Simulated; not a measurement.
**Hf2S: relaxed-ion elastic tensor**

The calculation used DFT PBE, scalar-relativistic, plane waves, PAW. Settings: 420 eV plane-wave cutoff, Γ-centred 12×12×4 mesh, Fermi-Dirac smearing of 0.15 eV. No spin polarisation.

Relaxed structure:
```
CELL_PARAMETERS angstrom
3.38251 0.00000 0.00000
-1.69126 2.92934 0.00000
0.00000 0.00000 11.84570
ATOMIC_POSITIONS crystal
Hf 0.66667 0.33333 0.89938
Hf 0.33333 0.66667 0.39938
Hf 0.66667 0.33333 0.60062
Hf 0.33333 0.66667 0.10062
S 0.00000 0.00000 0.75000
S 0.00000 0.00000 0.25000
```

In a metal, frequencies and elastic constants depend on the k mesh and the smearing, soft modes and shear constants most. Spin–orbit coupling is left out, which matters for heavy elements. A semilocal functional can close a gap that the real compound has.

(1) Give the relaxed-ion elastic constants (GPa, Voigt order xx yy zz yz xz xy, on the axes of the cell above).

(2) Is the crystal stable against homogeneous strain?

(3) And the moduli of a polycrystal (Hill averages)?

## Answers

(1)
```
199.2  83.6  89.3   0.0   0.0   0.0
 83.6 199.2  89.3   0.0   0.0   0.0
 89.3  89.3 265.0   0.0   0.0   0.0
  0.0   0.0   0.0  94.8   0.0   0.0
  0.0   0.0   0.0   0.0  94.8   0.0
  0.0   0.0   0.0   0.0   0.0  57.8
```

(2) Yes: the least eigenvalue of the tensor is 57.8 GPa.

(3) B = 131 GPa, G = 74 GPa, E = 187 GPa, ν = 0.26.

Whether Hf2S exists in this form wasn't checked.

Cost: 1 run of about 37 core-minutes, on Intel Xeon Platinum 8259CL (Skylake/Cascade Lake) (shared hosts).